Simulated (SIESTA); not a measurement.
DyN:

```xyz
2
Lattice="0.0000 2.4525 2.4525 2.4525 0.0000 2.4525 2.4525 2.4525 0.0000" Properties=species:S:1:pos:R:3 pbc="T T T"
Dy    0.0000    0.0000    0.0000
N     2.4525    2.4525    2.4525
```

Base run:

```yaml
Program: SIESTA 5.4.2
Functional: BLYP
Potentials_or_basis: PseudoDojo 0.4 standard with PseudoDojo 3+ lanthanides (4f in the core) (PBE files)
Basis: DZP (energy shift 0.003 Ry; two zetas on semicore shells)
Grid_cutoff: 800 Ry
Energy_shift: 0.003 Ry
k_mesh: 9 × 9 × 9
Occupations: fermi-dirac, width 0.05 eV
Spin: collinear spin, ferromagnetic start
Starting_moments: "[5.0, 0.0] μB"
```

Its results: band gap on the k mesh 0.12 eV, indirect (least direct gap 0.49 eV); pressure 6.2 GPa; net moment 0.00 μB per cell.

Task: The run is repeated on the same cell with these changes: functional from BLYP to vdW-DF-cx. What comes out?

Result: Band gap on the k mesh none (metal or under the smearing width); pressure -3.8 GPa; net moment 0.00 μB per cell.

Caveats: the magnetic or orbital state may not be the lowest; short orbitals over semicore shells can move pressures by several GPa; the potentials were made for another functional, which shifts forces and pressure; spin-orbit coupling is left out, which moves the levels of the heavy elements; the 4f electrons are frozen in the core as for a trivalent ion, so they carry no moment and show no levels; the basis of atomic orbitals isn't converged, which shifts pressures, moduli and gaps.

A k mesh can miss the band edges.

Wall times with 2 atoms in the input: BLYP band structure, 2.7 min; vdW-DF-cx band structure, 3.1 min. They ran on one thread of Arm Neoverse V1. Launch command of the longer: `siesta < DyN.fdf > DyN.out 2>&1`. This isn't a like-for-like benchmark. The hosts were shared with other jobs.
